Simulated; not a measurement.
## YCl under changes of volume

One of the cells (27.969 Å³/atom); the others are scaled copies at fixed shape and fractional positions:

```
Y Cl
1.0
     1.87615    1.08320    9.17500
    -1.87615    1.08320    9.17500
     0.00000   -2.16639    9.17500
Y Cl
2 2
Direct
  0.78317 0.78317 0.78317
  0.21683 0.21683 0.21683
  0.61170 0.61170 0.61170
  0.38830 0.38830 0.38830
```

```yaml
Program: an electronic-structure code
Functional: PBEsol
Potentials_or_basis: built-in PAW
Cutoff: "420 eV (not typed: the program's choice for these potentials)"
k_mesh: 8 × 8 × 8
Occupations: fermi-dirac, width 0.05 eV
Spin: no spin polarisation
```

```tsv
volume (Å³/atom)	energy over the lowest point (meV/atom)	pressure (GPa)	largest force (eV/Å)
26.291	9.40	2.6	0.398
26.850	2.81	1.4	0.242
27.409	0.00	0.3	0.098
27.969	?	?	?
28.528	4.48	-1.5	0.193
29.087	11.19	-2.3	0.276
29.647	20.52	-3.0	0.383
```

What does the run at 27.969 Å³/atom give?

Energy over the lowest point 0.66 meV/atom; pressure -0.6 GPa; largest force 0.146 eV/Å.

Worked out: A Birch-Murnaghan fit of order 3 (a polynomial in V^(-2/3)) to the other rows has its minimum at 27.58 Å³/atom with B0 = V·E''(V) = 48 GPa and B' = 3.6 at fixed shape and positions, which overstates the stiffness. It gives 0.67 meV/atom at 27.969 Å³/atom, against the run's 0.66, and -dE/dV = -0.7 GPa, against -0.6.

Energies are extrapolated to zero smearing.

Caveats: the PAW data sets come from PBE, with cores solved anew for the run's functional, which leaves a small shift of forces and pressure.

Run times: 7 timed runs behind this (PBEsol single point; inputs of 4 atoms) needed 5.2 to 7.7 s of wall time each (median 5.5 s), on one thread of Intel Xeon at 2.3 GHz. Launch command: `dft run input.yaml --threads 1 --pin off --max-ram 3584MiB --backend cpu --events-out ev --progress --plain --runs-dir out`. The hosts were shared, so the times are rough. The program was a development build.
